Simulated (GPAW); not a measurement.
Runs of GPAW 26.7.0 on AlAs. Symmetry: F-43m, No. 216, cubic system. The conventional cell has a = 5.661 Å, b = 5.661 Å, c = 5.661 Å, α = 90.00°, β = 90.00°, γ = 90.00°. Around As (site symmetry -43m) lie 4 Al at 2.45 Å. Around Al (site symmetry -43m) lie 4 As at 2.45 Å. 

```csv
task,level,potentials or basis,spin,k mesh,cutoff (eV),maxiter,band path,band points,spin axis theta (degrees),spin axis phi (degrees),grid spacing,other keys,gap on the mesh (eV),pressure (GPa),V0 of scaled cells (Å³/atom),B0 (GPa)
equation of state,PBEsol+D4,"PAW data sets generated in the run's folder for this functional, pw",off,8 × 8 × 8,600,150,-,-,-,-,-,-,-,-,22.55,(a)
band structure,vdW-DF,"GPAW PAW data sets (gpaw-data 1.2.1), pw","SOC, no magnetisation",8 × 8 × 8,600,150,"GXWKGLUWLK,UX",80,90,0,-,-,1.56,-,-,-
equation of state,PBEint,"PAW data sets generated in the run's folder for this functional, pw",off,8 × 8 × 8,600,150,-,-,-,-,-,-,-,-,23.18,71
equation of state,BP86+D4,"PAW data sets generated in the run's folder for this functional, pw",off,8 × 8 × 8,600,150,-,-,-,-,-,-,-,-,22.39,77
one-shot levels of the hybrid HSE06,LDA,"the program's PAW data sets (release 1.2.1) made for this functional, pw",off,5 × 5 × 5,500,150,-,-,-,-,-,-,(d),-0.9,-,-
single point,LDA,"the program's PAW data sets (release 1.2.1) made for this functional, pw",off,7 × 7 × 7,500,120,-,-,-,-,-,-,(c),-1.0,-,-
band structure,RPBE,"the program's PAW data sets (release 1.2.1) made for this functional, pw","SOC, no magnetisation",8 × 8 × 8,600,150,"GXWKGLUWLK,UX",80,54.7,45,-,-,1.41,4.5,-,-
band structure,BLYP,"PAW data sets generated in the run's folder for this functional, pw","SOC, no magnetisation",8 × 8 × 8,600,150,"GXWKGLUWLK,UX",60,0,0,-,-,1.59,5.1,-,-
band structure,LDA,"JTH PAW 2.0, LDA, pw",off,8 × 8 × 8,600,150,"GXWKGLUWLK,UX",100,-,-,-,-,(b),-1.4,-,-
single point,PBE,"GPAW PAW data sets (gpaw-data 1.2.1), pw",off,8 × 8 × 8,700,75,-,-,-,-,-,"several, not listed",1.43,2.9,-,-
band structure,PBE,"GPAW PAW data sets (gpaw-data 1.2.1), lcao:dzp",off,8 × 8 × 8,-,150,"GXWKGLUWLK,UX",100,-,-,0.16 Å,-,1.47,-,-,-
```

Alike in all rows: cell as given; smearing fermi-dirac 0.05 eV.

Q: Estimate the missing entries.

A: (a) 75; (b) 1.35; (c) 1.45; (d) 1.54.

Caveats: spin-orbit coupling was added after a scalar SCF, so levels and gaps hold it while energy, forces, pressure and moments don't (some runs); this program's spin-orbit splittings come out too wide for heavy elements (some runs); the cutoff is short for stress and forces, so pressures can be off by a GPa or more (some runs); an odd mesh through Γ misses points on the zone boundary, where band edges often lie (some runs); the PAW data sets were made with another functional, which shifts forces and pressure a little (some runs); energy and the plain gap are those of the semilocal run (some runs); the hybrids' values are one shot on its orbitals and mesh (some runs).

A k mesh can miss the band edges, and rows without SOC leave out spin-orbit coupling on As.

The runs don't all hold the same shells in valence.

Timing: 11 timed runs behind this (inputs of 2 atoms) took 4 s to 3.1 min of wall time each (median 52 s), on one thread of Arm Neoverse V1 or Intel Xeon 6975P-C (Granite Rapids). Of these: LDA single point, 4 s; BLYP band structure, 27 s; vdW-DF band structure, 32 s; LDA band structure, 52 s; BP86+D4 equation of state, 77 s; PBE band structure, 1.7 min. Each time covers all that its run computed. The hosts were shared with other jobs.
